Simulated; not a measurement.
**How far is PAW off for HfTc?**

```yaml
crystal:
  lattice:
    - [3.27000, 0.00000, 0.00000]
    - [0.00000, 3.27000, 0.00000]
    - [0.00000, 0.00000, 3.20460]
  atoms:
    - { symbol: Hf, position: [0.00000, 0.00000, 0.00000] }
    - { symbol: Tc, position: [0.50000, 0.50000, 0.50000] }
```

Atoms are numbered in the order listed.

The cell comes from COD entry 1523439, which wasn't checked; take it as a given geometry. The listed cell was then made from it by scaling, straining or moving an atom.

Spin polarisation is left out, and whether a magnetic state lies lower isn't shown here.

Spin–orbit coupling is left out, though it moves levels of the heavy atoms by tenths of an eV or more.

Levels of theory: DFT, PBEsol, PAW with the program's default frozen-core files, scalar-relativistic; DFT, PBEsol, all-electron LAPW, scalar-relativistic.

For PAW: a Γ-centred 13×13×13 k mesh, Fermi–Dirac smearing of 0.05 eV, cutoff 500 eV, no spin polarisation; the PAW files were made with PBE, and the program remakes their frozen cores for this functional. LAPW targets a basis error of 0.5 meV/atom. The runs share mesh, smearing and spin set-up. Plane-wave (PAW) pressures include the program's estimate of the Pulay term.

Stress and pressure are positive in compression.

PAW results:

```json
{"quantity": "pressure (GPa)", "PAW": "-3.77"}
{"quantity": "stress xx (GPa)", "PAW": "-5.23"}
{"quantity": "stress zz (GPa)", "PAW": "-0.85"}
```

(1) What does LAPW (all electrons) give for the same quantities?

Results:

(1) 
```
       quantity   LAPW
 pressure (GPa)  -3.73
stress xx (GPa)  -5.19
stress zz (GPa)  -0.81
```

Run times: of two timed runs behind this (inputs of 2 atoms), the shorter took 11 s of wall time and the longer 77 s, on one thread of Intel Xeon Platinum 8488C (Sapphire Rapids). Launch command: `dft run input.yaml --threads 1 --pin off --max-ram 3072MiB --backend cpu --events-out ev --progress --plain --runs-dir out`. The hosts were shared, and the program was a development build.
